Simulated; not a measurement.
Crystal: OsO2.

```
CELL_PARAMETERS angstrom
4.50030 0.00000 0.00000
0.00000 4.50030 0.00000
0.00000 0.00000 3.18390
ATOMIC_POSITIONS crystal
Os 0.50000 0.50000 0.50000
Os 0.00000 0.00000 0.00000
O 0.80810 0.19190 0.50000
O 0.69190 0.69190 0.00000
O 0.19190 0.80810 0.50000
O 0.30810 0.30810 0.00000
```

```yaml
Program: an electronic-structure code
Task: relaxation of cell and atoms
Functional: BLYP
Potentials_or_basis: built-in PAW
Cutoff: "420 eV (not typed: the program's choice for these potentials)"
k_mesh: 5 × 5 × 6
Occupations: fermi-dirac, width 0.05 eV
Spin: no spin polarisation
```

At the start: volume 10.75 Å³/atom.

Question: Where does the relaxation end?

Answer: It ends after 8 steps and the volume is 11.25 Å³/atom (+4.7 %); space group P4_2/mnm (No. 136, to 0.05 Å).

Step by step:
```
step  energy change (eV)  largest force (eV/Å)  volume (Å³)
   1              0.0000                0.0703        64.48
   2             -0.1027                0.0484        67.38
   3             -0.1030                0.0051        67.41
   4             -0.1032                0.0092        67.38
   5             -0.1032                0.0041        67.38
   6             -0.1239                0.0033        67.38
   7             -0.1234                0.0000        67.50
   8             -0.1240                0.0001        67.50
```

Final structure:
```yaml
crystal:
  lattice:
    - [4.56628, 0.00000, 0.00000]
    - [0.00000, 4.56628, 0.00000]
    - [0.00000, 0.00000, 3.23716]
  atoms:
    - { symbol: Os, position: [0.50000, 0.50000, 0.50000] }
    - { symbol: Os, position: [0.00000, 0.00000, 0.00000] }
    - { symbol: O, position: [0.80799, 0.19201, 0.50000] }
    - { symbol: O, position: [0.69201, 0.69201, 0.00000] }
    - { symbol: O, position: [0.19201, 0.80799, 0.50000] }
    - { symbol: O, position: [0.30799, 0.30799, 0.00000] }
```

Caveat: the plane-wave basis is chosen anew once the cell has moved, so the energies of steps on either side of that aren't comparable; the pressure holds a Pulay correction of +0.9 GPa for the finite cutoff; the PAW data sets come from PBE, with cores solved anew for the run's functional, which leaves a small shift of forces and pressure.

The BLYP cell relaxation behind this (6 atoms in its input) took 19 s of wall time on 2 threads of Intel Xeon at 2.7 GHz, with a peak memory of 0.4 GiB. The command was `dft run input.yaml --threads 2 --pin off --max-ram 5632MiB --backend cpu --events-out ev --progress --plain --runs-dir out`. The host was shared, so the time is rough. The program was a development build.
